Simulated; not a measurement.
## Relaxing GaNi

Theory: DFT PBE, scalar-relativistic, plane waves, PAW. (420 eV cutoff, 14×14×14 k-mesh, Gaussian smearing of 0.10 eV, no spin polarisation)

What was changed: uniaxial strain along a, with b, c and atoms relaxed: +4.0 %.

Input:

```yaml
crystal:
  lattice:
    - [3.0348220204, 0.0, 0.0]
    - [0.0, 2.8889171156, 0.0]
    - [0.0, 0.0, 2.8889171156]
  atoms:
    - { symbol: Ga, position: [0.0, 0.0, 0.0] }
    - { symbol: Ni, position: [0.5, 0.5, 0.5] }
basis:
  ecutwfc: 420
kpoints:
  mp_grid: { grid: [14, 14, 14] }
hamiltonian:
  xc: pbe
scf:
  occupations: { method: gaussian, width: 0.1 }
output:
  forces: true
  stress: true
  eigenvalues: true
relax:
  adjacent_minimum: "off"
  f_tol: 0.008
  max_steps: 40
  cell: { stress_tol: 0.015, fix: [a, angles] }
```

F is the free energy. Steps run on the plane waves of an earlier cell, but the last one, and at times one on the way, on a freshly chosen basis, so a repeated geometry can differ a little in energy. The held parts of the cell keep their stress, so P needn't end at zero.

Steps:

```tsv
step	F − F(1) (eV)	largest force component (eV/Å)	V (Å³/atom)	P (GPa)
1	0.0000	0.000	12.664	-2.71
2	-0.0026	0.000	12.541	-1.31
3	-0.0031	0.000	12.466	-0.42
4	-0.0031	0.000	12.469	-0.45
5	-0.0029	0.000	12.469	-0.44
```

Relaxed structure:

```
CELL_PARAMETERS angstrom
3.03482 0.00000 0.00000
0.00000 2.86655 0.00000
0.00000 0.00000 2.86655
ATOMIC_POSITIONS crystal
Ga 0.00000 0.00000 0.00000
Ni 0.50000 0.50000 0.50000
```

It takes space group P4/mmm (No. 123, tetragonal). The conventional cell has a = 2.867 Å, b = 2.867 Å, c = 3.035 Å, α = 90.00°, β = 90.00°, γ = 90.00°. Ga (site symmetry 4/mmm) has 8 Ni at 2.53 Å and 4 Ga at 2.87 Å as nearest neighbours. Ni (site symmetry 4/mmm) has 8 Ga at 2.53 Å and 4 Ni at 2.87 Å as nearest neighbours.

The run converged. The run took roughly 13 core-seconds.